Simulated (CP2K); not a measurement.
Si:

```xyz
2
Lattice="3.8493 0.0000 0.0000 1.9246 3.3336 0.0000 1.9246 1.1112 3.1429" Properties=species:S:1:pos:R:3 pbc="T T T"
Si    3.8493    2.2224    1.5715
Si    5.7739    3.3336    2.3572
```

Base run:

| Property | Result |
| --- | --- |
| Program | CP2K 2026.2 |
| Functional | revPBE |
| Dispersion | D3(BJ)+ATM |
| Potentials or basis | POTENTIAL_UZH Si GTH-PBE-q4; TZVP-MOLOPT-PBE-GTH basis |
| Density cutoff | 6123 eV |
| k mesh | 8 × 8 × 8 |
| Occupations | fermi-dirac, width 0.05 eV |
| Spin | no spin polarisation |

Its results: band gap on the k mesh 0.77 eV, indirect (least direct gap 2.57 eV); pressure -3.3 GPa.

Q: The run is repeated on the same cell with these changes: dispersion from D3(BJ)+ATM to none. What comes out?

A: Band gap on the k mesh 0.77 eV, indirect (least direct gap 2.57 eV); pressure 1.5 GPa.

Dispersion adds attraction, which lowers the pressure at fixed volume and, as a term added to the energy, leaves the levels alone.

Caveats: the potentials were made for another functional, which shifts forces and pressure; the basis of atomic orbitals isn't converged, which shifts pressures, moduli and gaps.

A k mesh can miss the band edges.

Timing: of two timed runs behind this (inputs of 2 atoms), the shorter needed 25 s of wall time and the longer 40 s, on one thread of Arm Neoverse V1. Of these: revPBE single point, 25 s. Launch command: `OMP_NUM_THREADS=1 cp2k.psmp -i si_scf.inp -o si_scf.out`. The hosts were shared with other jobs.
